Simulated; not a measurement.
# Property card for Be$_{2}$Ag

These are results of an electronic-structure code, DFT PBE, scalar-relativistic, plane waves, PAW, not measurements.

Cutoff 420 eV; k points 10×10×10 on the computed 6-atom cell (Γ-centred); Gaussian smearing, width 0.10 eV; no spin polarisation.

The structure is relaxed at this level of theory with its symmetry kept. Whether it is the stable form of this composition wasn't checked.

```
Be Ag
1.0
     0.00000    3.20410    3.20410
     3.20410    0.00000    3.20410
     3.20410    3.20410    0.00000
Be Ag
4 2
Cartesian
  0.8010 0.8010 0.8010
  0.8010 2.4031 2.4031
  2.4031 2.4031 0.8010
  2.4031 0.8010 2.4031
  3.2041 3.2041 3.2041
  4.8062 4.8062 4.8062
```

```json
{
  "Space group": "Fd-3m (No. 227)",
  "Volume per atom": "74.0 bohr³",
  "Formation energy from the elements' standard states (uncorrected)": "+0.019 eV/atom",
  "Kohn–Sham band gap": "none (metal)",
  "Density of states at the Fermi level": "0.85 states/eV per cell"
}
```

Cost: 1 run of about 2.9 core-minutes, on Arm Neoverse V1 (shared hosts).